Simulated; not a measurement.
A plane-wave DFT run (scalar-relativistic PAW potentials unless the input names others): input and command.

```yaml
crystal:
  lattice:
    - [-1.74013245, 1.74013245, 1.615837275]
    - [1.74013245, -1.74013245, 1.615837275]
    - [1.74013245, 1.74013245, -1.615837275]
  atoms:
    - { symbol: au, position: [0.0, 0.0, 0.0] }
basis:
  ecutwfc: 500
kpoints:
  mp_grid: { grid: [20, 20, 20] }
hamiltonian:
  xc: r2scan
scf:
  occupations: { method: gaussian, width: 0.15 }
  max_iter: 50
output:
  forces: true
  eigenvalues: true
  stress: true
```

```bash
dft run input.yaml --threads 1 --pin off --max-ram 2560MiB --backend cpu --events-out ev --progress --plain --runs-dir out
```

Task: What is wrong with this input?

Result: The program refuses it, because of an unknown element (crystal.atoms[0].symbol: "Au" → "au"). With the sound run's settings it is accepted.

Abridged log:
```
Error: YAML parse error: error: line 7 column 17: `au` is not an element symbol (H … Og, case-exact)
 --> <input>:7:17
  |
5 |     - [1.74013245, 1.74013245, -1.615837275]
6 |   atoms:
7 |     - { symbol: au, position: [0.0, 0.0, 0.0] }
  |                 ^ `au` is not an element symbol (H … Og, case-exact)
8 | basis:
9 |   ecutwfc: 500
  |
```